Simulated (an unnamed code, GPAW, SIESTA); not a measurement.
## SbAs: programs and potentials compared

```xyz
2
Lattice="2.0327 1.1736 3.7166 -2.0327 1.1736 3.7166 0.0000 -2.3472 3.7166" Properties=species:S:1:pos:R:3 pbc="T T T"
Sb    0.0000    0.0000    8.5954
As    0.0000    0.0000    2.5544
```

The cell is a database's computed one, not the measured one.

Alike in all runs: task band structure; functional BLYP; k mesh 8 × 8 × 8; occupations fermi-dirac, width 0.05 eV; no spin polarisation; no spin-orbit coupling. Pressure is positive in compression and, in plane waves, holds the error of the finite cutoff.

```csv
program and potentials,plane-wave cutoff (eV),notes,pressure (GPa),largest force (eV/Å)
"SIESTA, files PseudoDojo sr-pbe-0.4.1-standard, DZP (energy shift 0.003 Ry; two zetas on semicore shells)",-,atomic basis; potentials made for PBE; 15 valence electrons an atom on average,6.58,0.469
"unnamed code, all-electron LAPW, scalar-relativistic",-,-,?,?
"GPAW, PAW data sets generated for this functional",600,10 valence electrons an atom on average,5.33,0.153
```

**Question.** Estimate from the other rows what the run with the unnamed code, all-electron LAPW, scalar-relativistic gave.

**Answer.** Pressure 5.53 GPa; largest force 0.159 eV/Å. The other rows, which needn't bracket it: pressure 5.33 to 6.58; largest force 0.153 to 0.469.

Wall time with 2 atoms in the input: BLYP band structure in the unnamed code, 37 s, on one thread of Arm Neoverse V1. The hosts were shared with other jobs. The unnamed code was a development build.
